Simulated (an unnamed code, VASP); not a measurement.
# One calculation of MgZn2O3, two programs

INCAR

```
PREC     = Accurate       # precision mode
ENCUT    = 520            # plane-wave cutoff, eV
EDIFF    = 1E-6           # SCF threshold, eV
ISMEAR   = 0              # smearing method
SIGMA    = 0.1            # smearing width, eV
LREAL    = False          # projectors in reciprocal space
LASPH    = True           # aspherical terms in the spheres
NELM     = 80             # most SCF steps
ALGO     = Normal         # electronic algorithm
ISIF     = 2              # what is computed and relaxed
LWAVE    = False          # write WAVECAR
LCHARG   = True           # write CHGCAR
GGA      = PE             # functional
LELF     = True           # ELF
LVHAR    = True         
NBANDS   = 31             # bands
```

Contents of KPOINTS:

```
regular mesh
0
Gamma
  6 6 4
```

File POSCAR:

```
MgZn2O3
1.0
    3.0525990062      0.0000000000      0.0000000000
   -1.5262995031      2.6436282869      0.0000000000
    0.0000000000      0.0000000000      7.4520430000
Mg Zn O
1 2 3
Direct
    0.0000000000      0.0000000000      0.0000000000
    0.3333333300      0.6666666700      0.6684160000
    0.6666666700      0.3333333300      0.3315840000
    0.3333333300      0.6666666700      0.1607000000
    0.6666666700      0.3333333300      0.8393000000
    0.0000000000      0.0000000000      0.5000000000
```

Input for the unnamed code:

```yaml
crystal:
  lattice:
    - [3.0525990062, 0.0, 0.0]
    - [-1.5262995031, 2.6436282869, 0.0]
    - [0.0, 0.0, 7.452043]
  atoms:
    - { symbol: Mg, position: [0.0, 0.0, 0.0] }
    - { symbol: Zn, position: [0.33333333, 0.66666667, 0.668416] }
    - { symbol: Zn, position: [0.66666667, 0.33333333, 0.331584] }
    - { symbol: O, position: [0.33333333, 0.66666667, 0.1607] }
    - { symbol: O, position: [0.66666667, 0.33333333, 0.8393] }
    - { symbol: O, position: [0.0, 0.0, 0.5] }
basis:
  ecutwfc: 420
kpoints:
  mp_grid: { grid: [6, 6, 4] }
hamiltonian:
  xc: pbe
scf:
  occupations: { method: gaussian, width: 0.1 }
output:
  forces: true
  stress: true
  eigenvalues: true
```

The cell comes from a database or a generator and needn't be the stable form of this composition.

Alike in both runs: task single point; functional PBE; k mesh 6 × 6 × 4; occupations gaussian, width 0.1 eV; no spin polarisation.

|  | VASP | unnamed code |
| --- | --- | --- |
| version | VASP 6.6.1 | unnamed code |
| potentials or method | VASP PAW PBE potentials, release 64 (Mg, Zn, O) | scalar-relativistic, plane waves, PAW |
| plane-wave cutoff (eV) | 520 | 420 |
| valence electrons in the cell | 44 | 52 |

|  | VASP | unnamed code | unnamed code less VASP |
| --- | --- | --- | --- |
| gap on the k mesh at the Fermi level (eV) | 1.69 | 1.72 | +0.027 |
| least direct gap on the mesh (eV) | 1.69 | 1.72 | +0.027 |
| pressure (GPa) | -0.4 | -0.8 | -0.37 |
| largest component of the traceless stress (GPa) | 0.06 | 0.07 | +0.012 |
| rms of the force components (eV/Å) | 0.026 | 0.007 | -0.0197 |

Atom by atom the forces differ by 0.024 eV/Å (rms over components). The two sets of potentials don't hold the same shells in valence.

PBE gaps usually lie below the measured ones, often by a third to a half.

Run times:

- unnamed code: 0.8 s of wall time on 4 threads of an Arm Neoverse V2, started by `dft run input.yaml --threads 4 --pin off --max-ram 9216MiB --backend cpu --events-out ev --progress --plain --runs-dir out`.

Each run was timed once on a shared host, so it is rough. A run may also have computed things that aren't shown. The unnamed code was a development build.
